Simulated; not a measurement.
## LiBr: which shells make which states

```yaml
crystal:
  lattice:
    - [0.00000, 2.72269, 2.72269]
    - [2.72269, 0.00000, 2.72269]
    - [2.72269, 2.72269, 0.00000]
  atoms:
    - { symbol: Li, position: [0.00000, 0.00000, 0.00000] }
    - { symbol: Br, position: [0.50000, 0.50000, 0.50000] }
```

Atoms are numbered in the order listed.

Conventional cell: a = 5.445 Å, b = 5.445 Å, c = 5.445 Å, α = 90.00°, β = 90.00°, γ = 90.00°. Li (atom 1) is surrounded by 6 Br at 2.72 Å. Br (atom 2) is surrounded by 6 Li at 2.72 Å.

The cell is the one relaxed in the Materials Project (mp-23259), not relaxed further here; entries there can be hypothetical.

The calculation used an electronic-structure code, DFT, r2SCAN, all-electron LAPW, scalar-relativistic.

The runs use a Γ-centred 10×10×10 k mesh, Fermi–Dirac smearing of 0.03 eV, basis error target 0.5 meV/atom, no spin polarisation.

Weights are projections on a minimal set of Löwdin-orthogonalised atomic shells, summed over atoms of an element; the rest lies outside that basis, and weights on diffuse cation s shells are inflated where empty shells are missing from it. Energies are in eV from the valence-band top.

Points: W (0.500, 0.250, 0.750), L (0.500, 0.500, 0.500).

```csv
state,character
"W, -13.27 eV",Br 4s 100 %
"W, -2.27 eV (×2)",?
"W, -1.21 eV",?
"L, -13.48 eV",Br 4s 100 %
"L, -3.04 eV",?
"L, -0.30 eV (×2)",?
```

Problem. Fill in "character" for the row "W, -2.27 eV (×2)".

Solution. Br 4p 98 %.

Problem. What belongs in the row "L, -3.04 eV", column "character"?

Solution. Br 4p 84 %, Li 2s 15 %.

Problem. What belongs in the row "W, -1.21 eV", column "character"?

Solution. Br 4p 93 %, Li 2s 7 %.

Problem. What belongs in the row "L, -0.30 eV (×2)", column "character"?

Solution. Br 4p 100 %.

Cost: the run behind this (2 atoms in its input) took 11 s of wall time on one thread of Arm Neoverse V2. Launch command: `dft run input.yaml --threads 1 --pin off --max-ram 2048MiB --backend cpu --events-out ev --progress --plain --runs-dir out`. The host was shared, so the time is rough. The program was a development build.
